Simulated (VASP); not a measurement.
# Equation of state for 9 compounds in the zincblende structure

PBE, VASP 6.6.1. Volumes (times the given one): 0.91, 0.94, 0.97, 1, 1.03, 1.06, 1.09. Cutoff, mesh and other numerical settings are chosen for each system.

| System | Equilibrium volume (Å³/atom) | Bulk modulus (GPa) | Pressure derivative of the modulus | Volume at zero printed pressure (Å³/atom) |
|---|---|---|---|---|
| BN | 5.960 | 372.5 | 3.7 | 5.958 |
| SiC | 10.497 | 212.4 | 3.9 | 10.494 |
| BP | 11.749 | 161.8 | 3.8 | 11.747 |
| ZnS | 20.214 | 69.3 | 4.4 | 20.213 |
| AlAs | 23.554 | 67.3 | 4.3 | 23.552 |
| BeSe | 17.393 | 75.2 | 3.9 | 17.393 |
| ZnSe | 23.637 | 56.6 | 4.5 | 23.641 |
| CdSe | 29.898 | 44.7 | 4.7 | 29.891 |
| CuI | 28.125 | 38.9 | 5.2 | 28.101 |

Over these 9 rows, bulk modulus falls as equilibrium volume rises (rank correlation -0.98).

## Input for ZnSe

INCAR:
```
GGA = PE
ISMEAR = 0
SIGMA = 0.03
LWAVE = F
LCHARG = F
ISIF = 2
NSW = 0
PREC = Accurate
LASPH = T
LREAL = F
ALGO = Normal
EDIFF = 1E-7
NELM = 120
GGA_COMPAT = F
ENCUT = 720
EFERMI = MIDGAP
```

KPOINTS:
```
Automatic mesh
0
Gamma
  11 11 11
  0 0 0
```

POSCAR.step1:
```
ZnSe
1.0
    0.0000000000      2.7460998646      2.7460998646
    2.7460998646      0.0000000000      2.7460998646
    2.7460998646      2.7460998646      0.0000000000
Se Zn
1 1
Direct
    0.7500000000      0.7500000000      0.7500000000
    0.0000000000      0.0000000000      0.0000000000
```

POSCAR.step2:
```
ZnSe
1.0
    0.0000000000      2.7759511149      2.7759511149
    2.7759511149      0.0000000000      2.7759511149
    2.7759511149      2.7759511149      0.0000000000
Se Zn
1 1
Direct
    0.7500000000      0.7500000000      0.7500000000
    0.0000000000      0.0000000000      0.0000000000
```

POSCAR.step3:
```
ZnSe
1.0
    0.0000000000      2.8051738004      2.8051738004
    2.8051738004      0.0000000000      2.8051738004
    2.8051738004      2.8051738004      0.0000000000
Se Zn
1 1
Direct
    0.7500000000      0.7500000000      0.7500000000
    0.0000000000      0.0000000000      0.0000000000
```

POSCAR.step4:
```
ZnSe
1.0
    0.0000000000      2.8338000000      2.8338000000
    2.8338000000      0.0000000000      2.8338000000
    2.8338000000      2.8338000000      0.0000000000
Se Zn
1 1
Direct
    0.7500000000      0.7500000000      0.7500000000
    0.0000000000      0.0000000000      0.0000000000
```

POSCAR.step5:
```
ZnSe
1.0
    0.0000000000      2.8618592506      2.8618592506
    2.8618592506      0.0000000000      2.8618592506
    2.8618592506      2.8618592506      0.0000000000
Se Zn
1 1
Direct
    0.7500000000      0.7500000000      0.7500000000
    0.0000000000      0.0000000000      0.0000000000
```

POSCAR.step6:
```
ZnSe
1.0
    0.0000000000      2.8893788162      2.8893788162
    2.8893788162      0.0000000000      2.8893788162
    2.8893788162      2.8893788162      0.0000000000
Se Zn
1 1
Direct
    0.7500000000      0.7500000000      0.7500000000
    0.0000000000      0.0000000000      0.0000000000
```

POSCAR.step7:
```
ZnSe
1.0
    0.0000000000      2.9163839218      2.9163839218
    2.9163839218      0.0000000000      2.9163839218
    2.9163839218      2.9163839218      0.0000000000
Se Zn
1 1
Direct
    0.7500000000      0.7500000000      0.7500000000
    0.0000000000      0.0000000000      0.0000000000
```

Commands (each step's output is kept before the next begins):
```
cat potpaw_PBE.64/Se/POTCAR potpaw_PBE.64/Zn/POTCAR > POTCAR
cp POSCAR.step1 POSCAR
mpirun -np 1 vasp_std > vasp.out
cp POSCAR.step2 POSCAR
mpirun -np 1 vasp_std > vasp.out
cp POSCAR.step3 POSCAR
mpirun -np 1 vasp_std > vasp.out
cp POSCAR.step4 POSCAR
mpirun -np 1 vasp_std > vasp.out
cp POSCAR.step5 POSCAR
mpirun -np 1 vasp_std > vasp.out
cp POSCAR.step6 POSCAR
mpirun -np 1 vasp_std > vasp.out
cp POSCAR.step7 POSCAR
mpirun -np 1 vasp_std > vasp.out
```

Run times: 9 timed runs behind this (PBE equation of state; inputs of 2 atoms) took 71 s to 15 min of wall time each (median 2.7 min), on one MPI rank of various AMD EPYC and Intel Xeon processors. The hosts were shared, so the times are rough.
